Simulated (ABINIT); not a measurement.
The system is InP.

```
In P
1.0
     4.16811    0.00000    0.00000
    -2.08406    3.60969    0.00000
     0.00000    0.00000    6.83999
In P
2 2
Direct
  0.33333 0.66667 0.00020
  0.66667 0.33333 0.50020
  0.33333 0.66667 0.37480
  0.66667 0.33333 0.87480
```

Measurements of this composition are mostly on another form, of space group No. 216.

Program: ABINIT 10.8.3 (patched build). Alike in all runs: potentials or basis JTH PAW PBE v2.0; no spin polarisation; cell as given; smearing fermi-dirac 0.05 eV.

Problem. Order these runs on this cell by their pressure, lowest first.
A. level r2SCAN; k mesh 3 × 3 × 2; cutoff (eV) 707; fine-grid cutoff 1306.15 eV; mesh quality coarse
B. level HCTH407; k mesh 7 × 7 × 4; cutoff (eV) 599; fine-grid cutoff 1197.3 eV; mesh quality not flagged
C. level SOGGA; k mesh 7 × 7 × 4; cutoff (eV) 599; fine-grid cutoff 1197.3 eV; mesh quality not flagged

Solution. C (-1.6 GPa), A (0.2 GPa), B (2.5 GPa).

Caveats: some runs use coarse meshes; the PAW data sets were made with another functional, which shifts forces and pressure a little.

Runs at the PBE level aren't shown here.

Wall-clock times with 4 atoms in the input: r2SCAN single point, 77 s; SOGGA band structure, 3.4 min; HCTH407 band structure, 4.2 min. They ran on one thread of Arm Neoverse V1. Launch command: `abinit run.abi > log 2>&1`. Each time covers all that its run computed. The hosts were shared with other jobs.
